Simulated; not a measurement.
# CaPt3O4: Electric field gradients

The cell is a computed structure from the Materials Project (it need not be an observed phase), taken as it stands.

```xyz
16
Lattice="5.8752 0.0000 0.0000 0.0000 5.8752 0.0000 0.0000 0.0000 5.8752" Properties=species:S:1:pos:R:3 pbc="T T T"
Ca    0.0000    0.0000    0.0000
Ca    2.9376    2.9376    2.9376
Pt    0.0000    2.9376    1.4688
Pt    0.0000    2.9376    4.4064
Pt    1.4688    0.0000    2.9376
Pt    2.9376    1.4688    0.0000
Pt    2.9376    4.4064    0.0000
Pt    4.4064    0.0000    2.9376
O     1.4688    1.4688    1.4688
O     1.4688    4.4064    1.4688
O     1.4688    1.4688    4.4064
O     1.4688    4.4064    4.4064
O     4.4064    1.4688    1.4688
O     4.4064    1.4688    4.4064
O     4.4064    4.4064    1.4688
O     4.4064    4.4064    4.4064
```

Sites (sets of like atoms) are named by element and the number of their first atom in this list.

Method: Kohn–Sham DFT, PBE, plane waves and PAW, scalar-relativistic, 420 eV cutoff, Γ-centred 6×6×6 k-points, Fermi–Dirac smearing 0.05 eV.

V_zz is the principal component of the electric field gradient with the largest magnitude, η = (V_xx − V_yy)/V_zz and C_Q = eQV_zz/h. Directions are in the Cartesian axes of the cell vectors above, for the atom listed; none is given where the gradient is under 0.02 or η is above 0.95.

| site | first atom | first shell | V_zz (10²¹ V/m²) | η | direction of V_zz (x, y, z) |
| --- | --- | --- | --- | --- | --- |
| Ca | 1 | 8 O at 2.54 Å | 0.00 | – | – |
| Pt | 3 | 4 O at 2.08 Å | -13.91 | 0.00 | 0.00 0.00 1.00 |
| O | 9 | 3 Pt at 2.08 Å; also 2 Ca at 2.54 Å | -13.78 | 0.00 | 0.58 0.58 0.58 |

An axis of threefold or higher order runs through Pt and O, so V_zz lies along it and η is zero. Ca sits on a cubic site, where every gradient vanishes.

The run finds no gap above 0.1 eV (a metal, or nearly one), so the gradients can move by 10 % or more with the k-mesh. Spin–orbit coupling is left out, which by the program's warning shifts gradients at and beside heavy atoms such as Pt by some per cent, and by up to a factor of two. Semilocal functionals make gaps too small and can close them, so the real compound need not be a metal.

Time and hardware: the run behind this (16 atoms in its input) needed 42 s of wall time on one thread of Arm Neoverse V1. Launch command: `dft run input.yaml --threads 1 --pin off --max-ram 2560MiB --backend cpu --events-out ev --progress --plain --runs-dir out`. The host was shared, and the program was a development build.
